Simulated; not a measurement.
# Ga: the effect of functional

Ga:

```
CELL_PARAMETERS angstrom
1.42040 -3.98202 0.00000
1.42040 3.98202 0.00000
0.00000 0.00000 3.10529
ATOMIC_POSITIONS crystal
Ga 0.13300 0.86700 0.75000
Ga 0.86700 0.13300 0.25000
```

This isn't the form of Ga at room conditions, which is orthorhombic.

The cell isn't the ideal one: volume scaled by 0.94.

Alike in all runs:

```yaml
Program: an electronic-structure code
Task: single point
Potentials_or_basis: all-electron LAPW, scalar-relativistic
Basis_error_allowed: 0.001 eV/atom
k_mesh: 10 × 10 × 8
Occupations: fermi-dirac, width 0.05 eV
Spin: no spin polarisation
```

Problem. One run gave: pressure -0.7 GPa; largest force 0.22 eV/Å. Which functional did it use?
A. r2SCAN
B. LDA
C. PBEsol

Solution. B.

```tsv
functional	cutoff	pressure (GPa)	largest force (eV/Å)
LDA	272 eV (chosen from the basis error)	-0.7	0.22
PBEsol	271 eV (chosen from the basis error)	1.6	0.23
r2SCAN	271 eV (chosen from the basis error)	2.2	0.27
```

Wall times with 2 atoms in the input: LDA single point, 23 s; PBEsol single point, 25 s; r2SCAN single point, 37 s. They ran on one thread of AMD EPYC 7R43 (Zen 3). The times give a sense of scale, and aren't a controlled comparison. The hosts were shared with other jobs. The program was a development build.
